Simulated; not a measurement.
Computed with an electronic-structure code, DFT PBE, scalar-relativistic, plane waves, PAW.

Structure of InGa$_{3}$N$_{4}$:

```
CELL_PARAMETERS angstrom
3.30353 0.00000 0.00000
-1.65176 2.86094 0.00000
0.00000 0.00000 10.83082
ATOMIC_POSITIONS crystal
In 0.00000 0.00000 0.99831
Ga 0.66667 0.33333 0.25918
Ga 0.66667 0.33333 0.73804
Ga 0.00000 0.00000 0.49849
N 0.66667 0.33333 0.07958
N 0.66667 0.33333 0.55609
N 0.00000 0.00000 0.31662
N 0.00000 0.00000 0.79549
```

Cutoff 420 eV; k points 12×12×4 on the computed 8-atom cell (Γ-centred); Gaussian smearing, width 0.02 eV; no spin polarisation.

Levels along Γ–M–K–Γ–A–L–H–A | L–M | H–K, in eV from a zero inside the gap, sorted by energy at each point. Points in fractions of the primitive reciprocal vectors: Γ (0.000 0.000 0.000), M (0.500 0.000 0.000), K (0.333 0.333 0.000), A (0.000 0.000 0.500), L (0.500 0.000 0.500), H (0.333 0.333 0.500).
| point | k (1/Å, with 2π) | band 33 | band 34 | band 35 | band 36 | band 37 | band 38 | band 39 |
| --- | --- | --- | --- | --- | --- | --- | --- | --- |
| Γ | 0.000 | -0.98 | -0.70 | -0.30 | -0.30 | 0.30 | 2.69 | 2.93 |
| - | 0.549 | -1.94 | -1.58 | -1.23 | -0.79 | 2.48 | 3.86 | 4.22 |
| M | 1.098 | -2.44 | -2.23 | -2.14 | -1.27 | 3.12 | 3.38 | 4.17 |
| - | 1.415 | -2.76 | -2.18 | -2.14 | -1.90 | 3.94 | 4.14 | 4.92 |
| K | 1.732 | -3.26 | -2.88 | -2.07 | -1.84 | 4.26 | 5.01 | 5.11 |
| - | 2.366 | -2.23 | -2.06 | -1.40 | -1.26 | 2.92 | 4.32 | 4.79 |
| Γ | 3.000 | -0.98 | -0.70 | -0.30 | -0.30 | 0.30 | 2.69 | 2.93 |
| - | 3.145 | -0.93 | -0.93 | -0.31 | -0.31 | 0.82 | 2.38 | 2.90 |
| A | 3.290 | -0.89 | -0.89 | -0.32 | -0.32 | 1.37 | 1.93 | 2.90 |
| - | 3.839 | -1.50 | -1.41 | -1.34 | -0.84 | 2.41 | 3.50 | 4.62 |
| L | 4.388 | -2.21 | -2.08 | -1.89 | -1.37 | 3.04 | 3.24 | 3.96 |
| - | 4.705 | -2.81 | -2.44 | -2.11 | -2.08 | 3.88 | 4.04 | 5.22 |
| H | 5.022 | -2.83 | -2.56 | -2.54 | -2.46 | 4.59 | 5.30 | 5.39 |
| - | 5.656 | -1.92 | -1.50 | -1.40 | -1.32 | 2.82 | 4.04 | 5.24 |
| A | 6.290 | -0.89 | -0.89 | -0.32 | -0.32 | 1.37 | 1.93 | 2.90 |
| L | 6.290 | -2.21 | -2.08 | -1.89 | -1.37 | 3.04 | 3.24 | 3.96 |
| - | 6.435 | -2.45 | -2.04 | -2.00 | -1.31 | 2.97 | 3.51 | 3.95 |
| M | 6.580 | -2.44 | -2.23 | -2.14 | -1.27 | 3.12 | 3.38 | 4.17 |
| H | 6.580 | -2.83 | -2.56 | -2.54 | -2.46 | 4.59 | 5.30 | 5.39 |
| - | 6.725 | -3.02 | -3.00 | -2.24 | -2.03 | 4.40 | 5.14 | 5.28 |
| K | 6.870 | -3.26 | -2.88 | -2.07 | -1.84 | 4.26 | 5.01 | 5.11 |

Cost: 1 run of about 4.7 core-minutes, on Arm Neoverse V1 (shared hosts).